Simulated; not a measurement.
The system is Cs.

```
Cs
1.0
    -2.55385    2.55385    9.59607
     2.55385   -2.55385    9.59607
     2.55385    2.55385   -9.59607
Cs
2
Direct
  0.50000 0.50000 0.00000
  0.25000 0.75000 0.50000
```

This isn't the form of Cs at room conditions, which is bcc.

| Item | Value |
| --- | --- |
| Program | unnamed code |
| Task | single point |
| Functional | PBE |
| Potentials or basis | built-in PAW |
| Cutoff | 420 eV (not typed: the program's choice for these potentials) |
| k mesh | 7 × 7 × 7 |
| Occupations | fermi-dirac, width 0.05 eV |
| Spin | no spin polarisation |

On this cell: pressure 0.0 GPa; largest force under 0.003 eV/Å; band gap on the k mesh none (metal or under the smearing width).

The same run follows on a disturbed copy (atoms moved at random, drawn with an rms of 0.05 Å):

```
CELL_PARAMETERS angstrom
-2.55385 2.55385 9.59607
2.55385 -2.55385 9.59607
2.55385 2.55385 -9.59607
ATOMIC_POSITIONS crystal
Cs 0.50393 0.50171 0.00437
Cs 0.25645 0.74581 0.50501
```

What does the disturbed cell give?

The energy (extrapolated to zero smearing) moves by +0.1 meV/atom; pressure 0.0 GPa; largest force 0.009 eV/Å; band gap on the k mesh none (metal or under the smearing width).

Forces in eV/Å, atoms in the order of the input:
```
Cs   0.000  0.000 -0.009
Cs   0.000  0.000  0.009
```

Stress tensor (GPa, compression positive):
```
 0.01  0.00  0.00
 0.00  0.02  0.00
 0.00  0.00 -0.11
```

Of two timed runs behind this (PBE single point; inputs of 2 atoms), the shorter took 6.2 s of wall time and the longer 27 s, on 2 threads of Intel Xeon at 2.7 GHz. Launch command: `dft run input.yaml --threads 2 --pin off --max-ram 5120MiB --backend cpu --events-out ev --progress --plain --runs-dir out`. The hosts were shared, and the program was a development build.
